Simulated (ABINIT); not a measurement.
NbRh in ABINIT: the effect of functional

The system is NbRh.

```
CELL_PARAMETERS angstrom
2.84200 0.00000 0.00000
0.00000 2.84200 0.00000
0.00000 0.00000 3.80900
ATOMIC_POSITIONS crystal
Rh 0.50000 0.50000 0.50000
Nb 0.00000 0.00000 0.00000
```

Alike in all runs:

| Property | Result |
| --- | --- |
| Program | ABINIT 10.8.3 (patched build) |
| Task | single point |
| Potentials or basis | JTH PAW PBE v2.0 |
| Cutoff | 517 eV |
| k mesh | 9 × 9 × 7 |
| Occupations | fermi-dirac, width 0.05 eV |
| Spin | no spin polarisation |

Task: One run gave: pressure 17.1 GPa. Which functional did it use?
A. RPBE
B. BLYP
C. AM05
D. PBEsol
E. revPBE

Result: B.

```tsv
functional	pressure (GPa)
LDA	-5.9
PBEsol	-1.2
RPBE	10.6
BLYP	17.1
AM05	-2.3
r2SCAN	3.6
SCAN	1.0
revPBE	9.5
PW91	7.1
WC	0.3
```

Caveats: the PAW data sets were made with another functional, which shifts forces and pressure a little.

Runs at the PBE level aren't shown here.

Timing: 10 timed runs behind this (inputs of 2 atoms) took 35 s to 2 min of wall time each (median 39 s), on one thread of Arm Neoverse V1. Among them: LDA single point, 35 s; r2SCAN single point, 2 min. Each time covers all that its run computed. The hosts were shared with other jobs, which can slow a run.
